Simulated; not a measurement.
Theory: DFT PBE, scalar-relativistic, plane waves, PAW. All cells share a 420 eV cutoff and Γ-centred k meshes spaced at most about 0.3 Å⁻¹ (about 0.25 or finer for metals, 2π included). No spin polarisation.

All energies are static (0 K, no zero-point motion).

Two relaxed structures of BW:

1.

```yaml
crystal:
  lattice:
    - [-1.57123, 1.57123, 8.49409]
    - [1.57123, -1.57123, 8.49409]
    - [1.57123, 1.57123, -8.49409]
  atoms:
    - { symbol: B, position: [0.34389, 0.34389, 0.00000] }
    - { symbol: B, position: [0.09389, 0.59389, 0.50000] }
    - { symbol: B, position: [0.40611, 0.90611, 0.50000] }
    - { symbol: B, position: [0.65611, 0.65611, 0.00000] }
    - { symbol: W, position: [0.19688, 0.19688, 0.00000] }
    - { symbol: W, position: [0.94688, 0.44688, 0.50000] }
    - { symbol: W, position: [0.55312, 0.05312, 0.50000] }
    - { symbol: W, position: [0.80312, 0.80312, 0.00000] }
```

2.

```yaml
crystal:
  lattice:
    - [1.58969, -4.25266, 0.00000]
    - [1.58969, 4.25266, 0.00000]
    - [0.00000, 0.00000, 3.10370]
  atoms:
    - { symbol: B, position: [0.56093, 0.43907, 0.75000] }
    - { symbol: B, position: [0.43907, 0.56093, 0.25000] }
    - { symbol: W, position: [0.85536, 0.14464, 0.75000] }
    - { symbol: W, position: [0.14464, 0.85536, 0.25000] }
```

Question: Which is lower in energy, and by how much?

Answer: Cell 1 is lower, by 14 meV/atom. Cell 1 has space group I4_1/amd (No. 141), 10.5 Å³/atom and no gap on its mesh; cell 2 has the CrB type, space group Cmcm (No. 63), 10.5 Å³/atom and no gap. Counting B atoms around W (those within 1.25 times the shortest such distance or 1.15 times the sum of covalent radii), cell 1 and cell 2 both have W 7. Cell 1 and cell 2 both hold B–B chains. Origin: cell 1, reached from a cell as deposited in COD, among other starts; cell 2, reached from a Materials Project cell. Shaken at random and relaxed again, cell 2 came back. Checks on cell 2: no imaginary mode at Γ (other wave vectors untested).

The k mesh leaves some 4 meV/atom of noise in the energy of each metallic cell. These runs have no spin–orbit coupling, which can matter for W.
